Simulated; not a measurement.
## From the elastic tensor of TiRh to moduli and sound speeds

Computed with DFT PBE, scalar-relativistic, plane waves, PAW. Settings: 420 eV plane-wave cutoff, Γ-centred 20×20×16 mesh, Fermi-Dirac smearing of 0.15 eV. No spin polarisation.

Space group P4/mmm (No. 123), tetragonal, a = 2.975 Å, c = 3.395 Å. Ti is surrounded by 8 Rh at 2.70 Å, 4 Ti at 2.98 Å and 2 Ti at 3.39 Å; around Rh lie 8 Ti at 2.70 Å, 4 Rh at 2.98 Å and 2 Rh at 3.39 Å.

It was relaxed at this level from a cell as deposited in COD. In a metal, frequencies and elastic constants depend on the k mesh and the smearing, soft modes and shear constants most.

Relaxed-ion constants (GPa, on the Cartesian axes of the calculation):
C11 = 259.0, C12 = 128.3, C13 = 167.2, C22 = 259.0, C23 = 167.2, C33 = 244.3, C44 = 58.3, C55 = 58.3, C66 = 48.3 GPa; the others vanish.

Density 8.332 g/cm³; 2 atoms in 30.05 Å³.

With S = C⁻¹: B_V = (C11+C22+C33+2(C12+C13+C23))/9, G_V = (C11+C22+C33−C12−C13−C23+3(C44+C55+C66))/15, 1/B_R = S11+S22+S33+2(S12+S13+S23), 15/G_R = 4(S11+S22+S33−S12−S13−S23)+3(S44+S55+S66); Hill is their mean. Then v_l = √((B+4G/3)/ρ), v_t = √(G/ρ), v_m = [(2/v_t³+1/v_l³)/3]^(−1/3) and Θ = (ħ/k_B)·v_m·(6π²n/V)^(1/3) for n atoms in the volume V; E = 9BG/(3B+G), ν = (3B−2G)/(2(3B+G)) and A^U = 5G_V/G_R + B_V/B_R − 6.

* Bulk modulus, Voigt / Reuss / Hill: 187.5 / 186.9 / 187.2 GPa
* Shear modulus, Voigt / Reuss / Hill: 53.0 / 50.3 / 51.6 GPa
* Young's modulus: 142 GPa
* Poisson ratio: 0.374
* Pugh ratio B/G: 3.62 (over 1.75, the rule of thumb for ductile)
* Universal anisotropy index: 0.27
* Longitudinal and transverse sound speeds: 5544 and 2490 m/s
* Debye temperature from the mean sound speed: 339 K

Run time: a run of the PBE elastic-constant calculation behind this (2 atoms in its input) took 9.2 min (wall time) on one thread of Arm Neoverse V1, with a peak memory of 1.2 GiB. The command was `dft run input.yaml --threads 1 --pin off --max-ram 2560MiB --backend cpu --events-out ev --progress --plain --runs-dir out`. The host was shared, so the time is rough. The program was a development build.
